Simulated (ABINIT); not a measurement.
# CSO (R3m) in ABINIT: a series of runs

One crystal, CSO, is run at these levels: PBEsol; tasks: relaxation of cell and atoms, single point.

All numbers are computed with ABINIT 10.8.3 (patched build); they aren't measurements. Logs are shortened: lines on timing, memory, paths and dates and some standing lists are left out, and cuts for length are marked. The log counts tension as positive stress, the text compression.

## Step 1: Starting point

It takes space group R3m (No. 160, trigonal). The conventional cell has a = 6.588 Å, b = 6.588 Å, c = 6.071 Å, α = 90.00°, β = 90.00°, γ = 120.00°. S (site symmetry 3m) is surrounded by 1 C at 1.56 Å. Around O (site symmetry 3m) lie 1 C at 1.18 Å. C (site symmetry 3m) is surrounded by 1 O at 1.18 Å.

The cell comes from a database or a generator and needn't be the stable form of this composition.

## Step 2: Relaxation of cell and atoms, PBEsol

The input, run.abi:

```
# Pseudopotentials
pp_dirpath "./"
pseudos "S.upf, O.upf, C.upf"

# Structure
acell 8.1415803553 8.1415803553 8.1415803554
rprim
     0.7645612822     0.4414196621     0.4696751299
    -0.7645612822     0.4414196621     0.4696751299
     0.0000000000    -0.8828393242     0.4696751299
ntypat 3
znucl 16 8 6
natom 3
typat 1 2 3
chkprim 0
chksymtnons 0
tolsym 1.0e-6
xred
   0.5410040000   0.5410040000   0.5410040000
   0.9914930000   0.9914930000   0.9914930000
   0.7977030000   0.7977030000   0.7977030000

# Plane-wave basis
ecut 1142.878222 eV
ecutsm 0.5

# k points
kptopt 1
ngkpt 5 5 5
nshiftk 1
shiftk 0.0 0.0 0.0

# Exchange and correlation
ixc -116133

# Bands and occupations
nband 12
occopt 3
tsmear 0.00183747

# SCF cycle
nstep 80
tolvrs 1.0e-12

# Output
iomode 3
prteig 0
prtebands 0
prtwf 0
prtden 0

# Relaxation
ionmov 2
optcell 2
ntime 50
tolmxf 2.0e-5
dilatmx 1.08
```

Potentials or basis: PseudoDojo NC SR PBEsol v0.4.1 standard.

On the command line:

```
$ mpirun --bind-to none -np 4 abinit run.abi > log 2>&1
```

run.abo:

```text
.Version 10.8.3 of ABINIT
 Symmetries : space group R3 m (#160); Bravais hR (rhombohedral)
================================================================================
 Values of the parameters that define the memory need of the present run
     intxc =       0    ionmov =       2      iscf =       7    lmnmax =       6
     lnmax =       6     mgfft =      54  mpssoang =       3    mqgrid =    3001
     natom =       3  nloc_mem =       1    nspden =       1   nspinor =       1
    nsppol =       1      nsym =       6    n1xccc =    2501    ntypat =       3
    occopt =       3   xclevel =       2
       mpw =        8428          nfft =      157464          nkpt =          19
================================================================================
================================================================================

--------------------------------------------------------------------------------
------------- Echo of variables that govern the present computation ------------
--------------------------------------------------------------------------------
 -outvars: echo values of preprocessed input variables --------
            acell      8.1415803553E+00  8.1415803553E+00  8.1415803554E+00 Bohr
              amu      3.20660000E+01  1.59994000E+01  1.20110000E+01
          chkprim           0
      chksymtnons           0
          dilatmx      1.08000000E+00
             ecut      4.20000000E+01 Hartree
           ecutsm      5.00000000E-01 Hartree
           ionmov           2
              ixc     -116133
         kptrlatt        5    0    0      0    5    0      0    0    5
          kptrlen      4.07079018E+01
            natom           3
            nband          12
            ngfft          54      54      54
             nkpt          19
            nstep          80
             nsym           6
            ntime          50
           ntypat           3
           occopt           3
          optcell           2
           prtden           0
        prtebands           0
           prteig           0
            prtwf           0
            rprim      7.6456128220E-01  4.4141966210E-01  4.6967512990E-01
                      -7.6456128220E-01  4.4141966210E-01  4.6967512990E-01
                       0.0000000000E+00 -8.8283932420E-01  4.6967512990E-01
          spgroup         160
           tolmxf      2.00000000E-05
           tolsym      1.00000000E-06
           tolvrs      1.00000000E-12
           tsmear      1.83747000E-03 Hartree
            typat      1  2  3
           xangst     -7.6148800936E-17 -2.5274338369E-11  3.2841965557E+00
                       2.1826191592E-16 -4.6320474304E-11  6.0189164879E+00
                       5.7783386384E-16 -3.7267085873E-11  4.8425029114E+00
            xcart     -1.4390037859E-16 -4.7761577531E-11  6.2062320340E+00
                       4.1245524481E-16 -8.7533010456E-11  1.1374103737E+01
                       1.0919477489E-15 -7.0424585811E-11  9.1510042665E+00
             xred      5.4100400000E-01  5.4100400000E-01  5.4100400000E-01
                       9.9149300000E-01  9.9149300000E-01  9.9149300000E-01
                       7.9770300000E-01  7.9770300000E-01  7.9770300000E-01
[... 2229 lines left out ...]

 cartesian coordinates (angstrom) at end:
    1     -0.00000000000000    -0.00000000002470     3.20928419467817
    2     -0.00000000000000    -0.00000000004569     5.93745713660747
    3      0.00000000000000    -0.00000000003672     4.77142450217858

 cartesian forces (hartree/bohr) at end:
    1     -0.00000000000000    -0.00000000000000    -0.00000528939613
    2      0.00000000000000     0.00000000000000     0.00000456207134
    3      0.00000000000000     0.00000000000000     0.00000072732479
 frms,max,avg= 2.3409212E-06 5.2893961E-06   0.000E+00  0.000E+00 -1.734E-06 h/b

 cartesian forces (eV/Angstrom) at end:
    1     -0.00000000000000    -0.00000000000000    -0.00027199168481
    2      0.00000000000000     0.00000000000000     0.00023459114036
    3      0.00000000000000     0.00000000000000     0.00003740054446
 frms,max,avg= 1.2037501E-04 2.7199168E-04   0.000E+00  0.000E+00 -8.917E-05 e/A
 length scales=  8.025677182887  8.025677182887  8.025677183091 bohr
              =  4.247005464367  4.247005464367  4.247005464475 angstroms
 Fermi (or HOMO) energy (hartree) =   0.00728   Average Vxc (hartree)=  -0.25907
 Eigenvalues (hartree) for nkpt=  19  k points:
 kpt#   1, nband= 12, wtk=  0.00800, kpt=  0.0000  0.0000  0.0000 (reduced coord)
  -0.87457   -0.58364   -0.33211   -0.25008   -0.25008   -0.24217   -0.09819   -0.09819
   0.08680    0.08680    0.11318    0.22104
      occupation numbers for kpt#   1
   2.00000    2.00000    2.00000    2.00000    2.00000    2.00000    2.00000    2.00000
   0.00000    0.00000    0.00000    0.00000
 prteigrs : prtvol=0 or 1, do not print more k-points.

--- !EnergyTerms
iteration_state     : {dtset: 1, itime: 20, icycle: 1, }
comment             : Components of total free energy in Hartree
kinetic             :  1.87369354388771E+01
hartree             :  1.27250170392088E+01
xc                  : -9.23347481284216E+00
Ewald energy        : -1.64231990852685E+01
psp_core            :  6.28487666337477E-01
local_psp           : -3.86670482926361E+01
non_local_psp       : -1.24304266437543E+00
internal            : -3.34763247106989E+01
'-kT*entropy'       :  1.25327346604707E-15
total_energy        : -3.34763247106989E+01
total_energy_eV     : -9.10937201798706E+02
band_energy         : -5.51057839518727E+00
...

 rms coord change=  2.6811E-03   atom, delta coord (reduced):
     1       -0.003700872568     -0.003700872568     -0.003700872568
     2        0.002564894213      0.002564894213      0.002564894213
     3        0.001135978355      0.001135978355      0.001135978355

 Cartesian components of stress tensor (hartree/bohr^3)
  sigma(1 1)= -8.38637724E-09  sigma(3 2)=  1.54186686E-14
  sigma(2 2)= -8.38645537E-09  sigma(3 1)=  0.00000000E+00
  sigma(3 3)= -2.36434528E-08  sigma(2 1)=  0.00000000E+00

-Cartesian components of stress tensor (GPa)         [Pressure=  3.9636E-04 GPa]
- sigma(1 1)= -2.46735737E-04  sigma(3 2)=  4.53632891E-10
- sigma(2 2)= -2.46738036E-04  sigma(3 1)=  0.00000000E+00
- sigma(3 3)= -6.95614396E-04  sigma(2 1)=  0.00000000E+00

== END DATASET(S) ==============================================================
================================================================================

 -outvars: echo values of variables after computation  --------
            acell      8.0256771829E+00  8.0256771829E+00  8.0256771831E+00 Bohr
           etotal     -3.3476324711E+01
            fcart     -1.8393355128E-22 -2.3042296536E-17 -5.2893961285E-06
                       1.0096981375E-22  1.9873879544E-17  4.5620713385E-06
                       8.2963737530E-23  3.1684169921E-18  7.2732479007E-07
            rprim      7.6496542242E-01  4.4165299256E-01  4.6879690343E-01
                      -7.6496542242E-01  4.4165299256E-01  4.6879690343E-01
                       0.0000000000E+00 -8.8330598512E-01  4.6879690342E-01
           strten     -8.3863772361E-09 -8.3864553687E-09 -2.3643452754E-08
                       1.5418668561E-14  0.0000000000E+00  0.0000000000E+00
           xangst     -1.7402522816E-15 -2.4698707328E-11  3.2092841947E+00
                      -1.2640486123E-15 -4.5692465505E-11  5.9374571366E+00
                       8.7488386963E-16 -3.6719898447E-11  4.7714245022E+00
             xred      5.3730312743E-01  5.3730312743E-01  5.3730312743E-01
                       9.9405789421E-01  9.9405789421E-01  9.9405789421E-01
                       7.9883897835E-01  7.9883897835E-01  7.9883897835E-01
 Calculation completed.
```

It took 7.1 min on 4 MPI ranks of Arm Neoverse V1, shared host; peak memory 0.48 GiB.

What came out:

- Free energy: -910.9372 eV
- Relaxed volume: 24.27 Å³/atom
- Relaxed cell: a = 4.247 Å, b = 4.247 Å, c = 4.247 Å, α = 99.81°, β = 99.81°, γ = 99.81°
- Space group after relaxing (to 0.05 Å): R3m (No. 160)
- Energy gained by relaxing: 2.0 meV/atom
- Ionic steps: 20
- Pressure after relaxing: 0.0 GPa
- Band gap on the k mesh: 4.90 eV, indirect (least direct gap 5.03 eV)

Step by step:
| step | energy change (eV) | largest force (eV/Å) | pressure (GPa) | volume (Å³) |
| --- | --- | --- | --- | --- |
| 1 | 0.0000 | 1.0517 | -0.71 | 76.06 |
| 2 | 0.0023 | 1.3267 | 0.74 | 75.89 |
| 3 | -0.0052 | 0.0373 | -0.08 | 75.97 |
| 4 | -0.0052 | 0.0108 | -0.05 | 75.95 |
| 5 | -0.0052 | 0.0253 | -0.04 | 75.93 |
| 6 | -0.0053 | 0.0703 | 0.00 | 75.80 |
| 7 | -0.0054 | 0.1230 | 0.05 | 75.51 |
| 8 | -0.0055 | 0.1831 | 0.11 | 74.80 |
| 9 | -0.0058 | 0.1928 | 0.15 | 73.82 |
| 10 | -0.0059 | 0.1139 | 0.10 | 73.19 |
| 11 | -0.0060 | 0.0154 | 0.00 | 73.17 |
| 12 | -0.0060 | 0.0026 | -0.01 | 73.25 |
| 13 | -0.0060 | 0.0024 | -0.01 | 73.26 |
| 14 | -0.0060 | 0.0016 | -0.01 | 73.30 |
| 15 | -0.0060 | 0.0027 | 0.00 | 73.32 |
| 16 | -0.0060 | 0.0054 | 0.00 | 73.31 |
| 17 | -0.0060 | 0.0067 | 0.00 | 73.21 |
| 18 | -0.0060 | 0.0047 | 0.00 | 73.01 |
| 19 | -0.0060 | 0.0017 | 0.00 | 72.85 |
| 20 | -0.0060 | 0.0003 | 0.00 | 72.80 |

Final structure:
```yaml
crystal:
  lattice:
    - [3.24881, 1.87570, 1.99098]
    - [-3.24881, 1.87570, 1.99098]
    - [0.00000, -3.75141, 1.99098]
  atoms:
    - { symbol: S, position: [0.53730, 0.53730, 0.53730] }
    - { symbol: O, position: [0.99406, 0.99406, 0.99406] }
    - { symbol: C, position: [0.79884, 0.79884, 0.79884] }
```

Caveat: an odd mesh through Γ misses points on the zone boundary, where band edges often lie. PBEsol gaps usually lie below the measured ones, often by a third to a half.

## Step 3: Single point, PBEsol (cell relaxed)

The input, run.abi:

```
# Pseudopotentials
pp_dirpath "./"
pseudos "S.upf, O.upf, C.upf"

# Structure
acell 4.2470054636 4.2470054636 4.2470054681 Angstrom
rprim
     0.7649654228     0.4416529920     0.4687969034
    -0.7649654228     0.4416529920     0.4687969034
     0.0000000000    -0.8833059854     0.4687969029
ntypat 3
znucl 16 8 6
natom 3
typat 1 2 3
xred
     0.5373031300     0.5373031300     0.5373031300
     0.9940578900     0.9940578900     0.9940578900
     0.7988389800     0.7988389800     0.7988389800
chkprim 0
chksymtnons 0
tolsym 1.0e-6

# Plane-wave basis
ecut 1142.878222 eV

# k points
kptopt 1
ngkpt 5 5 5
nshiftk 1
shiftk 0.0 0.0 0.0

# Exchange and correlation
ixc -116133

# Bands and occupations
nband 12
occopt 3
tsmear 0.05 eV

# SCF cycle
nstep 100
tolvrs 1.0e-10

# Output
iomode 3
prtwf 0
prtden 0
prteig 0
prtebands 0
enunit 2
prtvol 2
```

Potentials or basis: PseudoDojo NC SR PBEsol v0.4.1 standard.

On the command line:

```
$ mpirun --bind-to none -np 4 abinit run.abi > log 2>&1
```

run.abo:

```text
.Version 10.8.3 of ABINIT
 Symmetries : space group R3 m (#160); Bravais hR (rhombohedral)
================================================================================
 Values of the parameters that define the memory need of the present run
     intxc =       0    ionmov =       0      iscf =       7    lmnmax =       6
     lnmax =       6     mgfft =      48  mpssoang =       3    mqgrid =    3001
     natom =       3  nloc_mem =       1    nspden =       1   nspinor =       1
    nsppol =       1      nsym =       6    n1xccc =    2501    ntypat =       3
    occopt =       3   xclevel =       2
       mpw =        6400          nfft =      110592          nkpt =          19
================================================================================
================================================================================

--------------------------------------------------------------------------------
------------- Echo of variables that govern the present computation ------------
--------------------------------------------------------------------------------
[... 449 lines left out ...]
================================================================================

 -outvars: echo values of variables after computation  --------
            acell      8.0256771814E+00  8.0256771814E+00  8.0256771899E+00 Bohr
           etotal     -3.3476327356E+01
            fcart      9.4357819547E-23  3.7337326027E-17 -1.5097231746E-05
                       2.2491123126E-22 -6.0510725997E-17  2.4467264822E-05
                      -3.1926905080E-22  2.3173399970E-17 -9.3700330763E-06
            rprim      7.6496542280E-01  4.4165299200E-01  4.6879690340E-01
                      -7.6496542280E-01  4.4165299200E-01  4.6879690340E-01
                       0.0000000000E+00 -8.8330598540E-01  4.6879690290E-01
           strten      7.3840589212E-07  7.3840586716E-07  7.3650437363E-07
                       2.1229951517E-12  0.0000000000E+00  0.0000000000E+00
           xangst      3.1261985160E-17 -5.3304156651E-09  3.2092842092E+00
                       1.2083616980E-17 -9.8617358307E-09  5.9374571100E+00
                       7.9236181371E-17 -7.9250299181E-09  4.7714245108E+00
             xred      5.3730313000E-01  5.3730313000E-01  5.3730313000E-01
                       9.9405789000E-01  9.9405789000E-01  9.9405789000E-01
                       7.9883898000E-01  7.9883898000E-01  7.9883898000E-01
 Calculation completed.
```

Wall time 18 s (4 MPI ranks of Arm Neoverse V1, shared host); peak memory 0.36 GiB.

Results:

| Quantity | Value |
| --- | --- |
| Free energy | -910.9373 eV |
| Pressure | 0.0 GPa |
| Band gap on the k mesh | 4.90 eV, indirect (least direct gap 5.03 eV) |
| Valence electrons inside the program's atomic spheres | S 4.04; O 6.54; C 5.12 |

Caveat: an odd mesh through Γ misses points on the zone boundary, where band edges often lie.
